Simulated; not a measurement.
**What Zr2Si must beat in the Zr–Si system**

These are results of an electronic-structure code, DFT PBE, scalar-relativistic, plane waves, PAW, not measurements. All cells share a 420 eV cutoff and Γ-centred k meshes spaced at most about 0.3 Å⁻¹ (about 0.25 or finer for metals, 2π included). No spin polarisation.

Energies over the elements count from the elements' standard structures at the same level, with no fitted energy shifts.

All energies are static (0 K, no zero-point motion).

The table holds the lowest structure computed at each composition within 0.1 eV/atom of the hull, and the phase in question; other known phases may be missing.

```tsv
phase	form	source	x(Si)	ΔE_f (eV/atom)
Zr	element	-	0.0000	-0.001
Zr2Si	I4/mcm	COD	0.3333	?
Zr5Si3	P6_3/mcm	COD	0.3750	-0.833
Zr3Si2	P4/mbm	Materials Project	0.4000	-0.897
Zr5Si4	P4_12_12	Materials Project	0.4444	-0.917
ZrSi	CrB type, Cmcm	COD	0.5000	-0.947
ZrSi2	Cmcm	COD	0.6667	-0.666
Si	element	-	1.0000	-0.001
```

The lowest database cells of Zr (-0.001) and Si (-0.001) lie slightly below the reference, hence the non-zero entries.

Question: Below what formation energy would Zr2Si be stable against the other rows?

Answer: The lowest mixture at x = 0.3333 joins Zr (x = 0.0000) and Zr3Si2 (x = 0.4000). The lever rule gives a share t = (0.3333 − 0.0000)/(0.4000 − 0.0000) = 0.833 of the atoms in Zr3Si2, so the tie line stands at -0.001 + 0.833 × (-0.897 − (-0.001)) = -0.747 eV/atom.

Question: What does the calculation give, and what follows?

Answer: The cell (I4/mcm; a = 6.625 Å, c = 5.313 Å) has -0.792 eV/atom, 45 meV/atom below the line. So it is stable against the phases computed.
